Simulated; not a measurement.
A relaxation computed with an electronic-structure code, from input to last step.

```yaml
crystal:
  lattice:
    - [3.571, 0.0, 0.0]
    - [0.0, 3.571, 0.0]
    - [0.0, 0.0, 3.571]
  atoms:
    - { symbol: Ti, position: [0.0, 0.0, 0.0], spin: -0.38 }
    - { symbol: Co, position: [0.0, 0.5, 0.5], spin: 1.18 }
    - { symbol: Co, position: [0.5, 0.0, 0.5], spin: 1.18 }
    - { symbol: Co, position: [0.5, 0.5, 0.0], spin: 1.18 }
basis:
  ecutwfc: 420
kpoints:
  mp_grid: { grid: [12, 12, 12] }
hamiltonian:
  xc: pbe
scf:
  occupations: { method: gaussian, width: 0.1 }
output:
  forces: true
  stress: true
  eigenvalues: true
  populations: true
  write_density: true
  write_potential: true
  elf: true
  volumetric_format: npy
magnetization:
  spin_polarized: true
relax:
  adjacent_minimum: "off"
  f_tol: 0.005
  max_steps: 80
  cell: { stress_tol: 0.05 }
```

```bash
dft run input.yaml --threads 1 --pin off --max-ram 2560MiB --backend cpu --events-out ev --progress --plain --runs-dir out
```

Level of theory: DFT PBE, scalar-relativistic, plane waves, PAW.

Of 6 frames 5 are shown, positions in Å and forces in eV/Å; the SCF threshold varies from step to step. Steps run on the plane waves of an earlier cell, with a Pulay correction in the pressure. The basis is chosen afresh for the last frame, the zero of the energies, and at times for earlier ones too; energy and pressure step there, also at an unchanged geometry.

```xyz
4
Lattice="3.5710 0.0000 0.0000 0.0000 3.5710 0.0000 0.0000 0.0000 3.5710" Properties=species:S:1:pos:R:3:forces:R:3 pbc="T T T" step=1 free_energy_over_end_meV_per_atom=5.76 pressure_GPa=5.79
Ti    0.0000    0.0000    0.0000    0.0000    0.0000    0.0000
Co    0.0000    1.7855    1.7855    0.0000    0.0000    0.0000
Co    1.7855    0.0000    1.7855    0.0000    0.0000    0.0000
Co    1.7855    1.7855    0.0000    0.0000    0.0000    0.0000
4
Lattice="3.5919 0.0000 0.0000 0.0000 3.5919 0.0000 0.0000 0.0000 3.5919" Properties=species:S:1:pos:R:3:forces:R:3 pbc="T T T" step=2 free_energy_over_end_meV_per_atom=0.99 pressure_GPa=2.10
Ti    0.0000    0.0000    0.0000    0.0000    0.0000    0.0000
Co    0.0000    1.7960    1.7960    0.0000    0.0000    0.0000
Co    1.7960    0.0000    1.7960    0.0000    0.0000    0.0000
Co    1.7960    1.7960    0.0000    0.0000    0.0000    0.0000
4
Lattice="3.6041 0.0000 0.0000 0.0000 3.6041 0.0000 0.0000 0.0000 3.6041" Properties=species:S:1:pos:R:3:forces:R:3 pbc="T T T" step=3 free_energy_over_end_meV_per_atom=0.30 pressure_GPa=0.05
Ti    0.0000    0.0000    0.0000    0.0000    0.0000    0.0000
Co    0.0000    1.8020    1.8020    0.0000    0.0000    0.0000
Co    1.8020    0.0000    1.8020    0.0000    0.0000    0.0000
Co    1.8020    1.8020    0.0000    0.0000    0.0000    0.0000
4
Lattice="3.6041 0.0000 0.0000 0.0000 3.6041 0.0000 0.0000 0.0000 3.6041" Properties=species:S:1:pos:R:3:forces:R:3 pbc="T T T" step=4 free_energy_over_end_meV_per_atom=0.00 pressure_GPa=0.10
Ti    0.0000    0.0000    0.0000    0.0000    0.0000    0.0000
Co    0.0000    1.8020    1.8020    0.0000    0.0000    0.0000
Co    1.8020    0.0000    1.8020    0.0000    0.0000    0.0000
Co    1.8020    1.8020    0.0000    0.0000    0.0000    0.0000
4
Lattice="3.6047 0.0000 0.0000 0.0000 3.6047 0.0000 0.0000 0.0000 3.6047" Properties=species:S:1:pos:R:3:forces:R:3 pbc="T T T" step=6 free_energy_over_end_meV_per_atom=0.00 pressure_GPa=0.00
Ti    0.0000    0.0000    0.0000    0.0000    0.0000    0.0000
Co    0.0000    1.8023    1.8023    0.0000    0.0000    0.0000
Co    1.8023    0.0000    1.8023    0.0000    0.0000    0.0000
Co    1.8023    1.8023    0.0000    0.0000    0.0000    0.0000
```

It took 87 s on 1 thread of Intel(R) Xeon(R) 6975P-C (Granite Rapids), with other jobs on the host, peak memory 0.61 GiB.